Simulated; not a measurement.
InP: start and end of a relaxation

A trial structure of InP was built thus: species swapped into a database cell of WC (P-6m2, No. 187), with In on the W sites and P on the C sites. Its size is a rough estimate.

start.cif

```cif
data_structure
_symmetry_space_group_name_H-M 'P-6m2'
_symmetry_Int_Tables_number 187
_cell_length_a 3.5201
_cell_length_b 3.5201
_cell_length_c 3.4355
_cell_angle_alpha 90.000
_cell_angle_beta 90.000
_cell_angle_gamma 120.000
_cell_volume 36.87
loop_
_atom_site_label
_atom_site_type_symbol
_atom_site_symmetry_multiplicity
_atom_site_Wyckoff_symbol
_atom_site_fract_x
_atom_site_fract_y
_atom_site_fract_z
_atom_site_occupancy
In1 In 1 a 0.00000 0.00000 0.00000 1
P1 P 1 f 0.66667 0.33333 0.50000 1
```

All numbers below come from an electronic-structure code, DFT PBE, scalar-relativistic, plane waves, PAW. Cutoff 420 eV, Gaussian smearing, Γ-centred meshes. Cell and atoms relax first on a coarse mesh and then on a finer one. In between, the cell is made exact in the group found at 0.06 Å. In metals the finer mesh still leaves noise of several meV/atom or more. The steps can't lower the symmetry of their start. No spin polarisation.

end.cif

```cif
data_structure
_symmetry_space_group_name_H-M 'P-6m2'
_symmetry_Int_Tables_number 187
_cell_length_a 3.8501
_cell_length_b 3.8501
_cell_length_c 3.4396
_cell_angle_alpha 90.000
_cell_angle_beta 90.000
_cell_angle_gamma 120.000
_cell_volume 44.15
loop_
_atom_site_label
_atom_site_type_symbol
_atom_site_symmetry_multiplicity
_atom_site_Wyckoff_symbol
_atom_site_fract_x
_atom_site_fract_y
_atom_site_fract_z
_atom_site_occupancy
In1 In 1 a 0.00000 0.00000 0.00000 1
P1 P 1 f 0.66667 0.33333 0.50000 1
```

The symmetry stays P-6m2 (No. 187). The end has the tungsten carbide type. The volume per atom grows by 19.8 %, from 18.4 to 22.1 Å³. The shortest distance goes from 2.66 Å (In–P) to 2.81 Å (In–P). The energy falls by about 0.14 eV/atom (the start's value is from the coarse mesh).

For InP, the volume per atom is 22.08 Å³. The density is 5.48 g/cm³, the formation energy is +0.16 eV/atom and the gap on the 18×18×16 mesh of the 2-atom cell is 0 eV (a metal).

Formation energies are uncorrected and refer to the elements' standard structures at the same level. The references include black phosphorus. A positive value: parting into the elements would lower its energy.

The last run used Gaussian smearing of 0.10 eV. The reference form of P is held partly by dispersion forces, which this level lacks. A structure relaxed within its symmetry needn't be a true minimum. In all, the 3 runs took 100 s on 1 thread of AMD EPYC 7R43 64-Core Processor (Zen 3), on a shared host. Another cell of InP relaxed alike, in F-43m (a cell as deposited in COD), lies 0.41 eV/atom lower, so this cell isn't the stable form at this level.
